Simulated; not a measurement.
**Ideal shear of a crystal plane in Al$_{2}$O$_{3}$**

Computed with an electronic-structure code, DFT r2SCAN, scalar-relativistic, plane waves, PAW. Settings: plane waves to 500 eV, k-mesh 5×5×3 (Γ-centred), Gaussian smearing 0.05 eV. No spin polarisation. Energies are free energies at this smearing, counted from the undisturbed cell; pressure is positive in compression.

The starting cell (relaxed at this level; this form isn't the usual structure):

```
Al O
1.0
    -4.37057    2.85256   -0.02610
    -4.37057   -2.85256   -0.02610
    -4.26016    0.00000    9.24714
Al O
8 12
Direct
  0.92568 0.74399 0.03984
  0.92568 0.74399 0.53984
  0.07432 0.25601 0.96016
  0.07432 0.25601 0.46016
  0.74399 0.92568 0.78984
  0.74399 0.92568 0.28984
  0.25601 0.07432 0.21016
  0.25601 0.07432 0.71016
  0.82343 0.60470 0.92463
  0.82343 0.60470 0.42463
  0.95866 0.04134 0.87500
  0.95866 0.04134 0.37500
  0.39530 0.17657 0.82537
  0.39530 0.17657 0.32537
  0.17657 0.39530 0.07537
  0.17657 0.39530 0.57537
  0.04134 0.95866 0.12500
  0.04134 0.95866 0.62500
  0.60470 0.82343 0.17463
  0.60470 0.82343 0.67463
```

The cut lies on the cell's a–b face, a (0 0 1) plane (indices in the standard cell, whose axes needn't be the Cartesian ones shown) of area 24.94 Å², between layers 0.74 Å apart. Vector c is tilted by f times 1·a − 1·b (length 5.705 Å) with the atoms' Cartesian places fixed: one unrelaxed fault a cell. The traction is dγ/du, the slope of γ against the slip u in Å.

```
     f  γ (mJ/m²) traction (GPa)
0.0000          0             0.0
0.1000       1321            42.8
0.2000       4242            52.5
0.3000       6584            25.9
0.4000       7227             0.4
0.5000       7097            -2.9
0.6000       6798            -9.3
0.7000       5889           -24.1
0.8000       3885           -44.3
0.9000       1297           -40.7
```

Q: Read off the first barrier and the stress needed to climb it, and compare with Frenkel's sinusoid.

A: The first sampled maximum lies at f = 0.400, a slip of 2.28 Å, with γ ≈ 7227 mJ/m², which stands in for the unstable fault energy γ_us, and the steepest sampled slope before it is 52.5 GPa. A sinusoid γ = γ_us sin²(πu/λ) with its maximum there has λ = 4.56 Å and a largest slope πγ_us/λ = 49.7 GPa (1 mJ/m² per Å = 0.01 GPa). The stand-in is too high: the stress and forces give a traction of 40.4 GPa across the line at this point, so it is no saddle, and slip that bends off the line crosses lower.

Q: Is there a metastable fault on this line?

A: Apart from points where γ returns to about zero, no local minimum shows among the samples, so at this sampling the line offers no fault for a dislocation to split on; a fault can still lie off the line.

The cut is rigid; relaxing the faces lowers these energies and usually the stresses.

The gap closes along the scan, which can put kinks into the curve.

Cost: 10 runs of about 4.6 core-minutes in all, on AMD EPYC 9R45 (Zen 5) (shared hosts).